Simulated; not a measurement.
SiO2:

```
Si O
1.0
    -2.47729    2.47729    3.65567
     2.47729   -2.47729    3.65567
     2.47729    2.47729   -3.65567
Si O
2 4
Cartesian
  0.0000 2.4773 1.8278
  0.0000 0.0000 0.0000
  -0.4795 3.7159 0.9139
  -1.2386 1.9978 2.7418
  1.2386 2.9568 2.7418
  0.4795 1.2386 0.9139
```

The cell comes from a database or a generator and needn't be the stable form of this composition.

Base run:

| Item | Value |
| --- | --- |
| Program | unnamed code |
| Functional | PBE |
| Potentials or basis | JTH PAW |
| Cutoff | 1380 eV (not typed: the program's choice for these potentials) |
| k mesh | 8 × 8 × 8 |
| Occupations | fermi-dirac, width 0.05 eV |
| Spin | no spin polarisation |

Its results: band gap on the k mesh 5.92 eV, direct; pressure 2.9 GPa; largest force 0.135 eV/Å.

The run is repeated on the same cell with these changes: potentials or basis from JTH PAW to built-in PAW earlier set; cutoff from 1380 eV (not typed: the program's choice for these potentials) to 930 eV (not typed: the program's choice for these potentials). What comes out?

Band gap on the k mesh 5.93 eV, direct; pressure 4.4 GPa; largest force 0.269 eV/Å.

Timing: of two timed runs behind this (PBE band structure; inputs of 6 atoms), the shorter took 54 s of wall time and the longer 1.9 min, on 2 threads of Arm Neoverse V2. The hosts were shared with other jobs. The program was a development build.
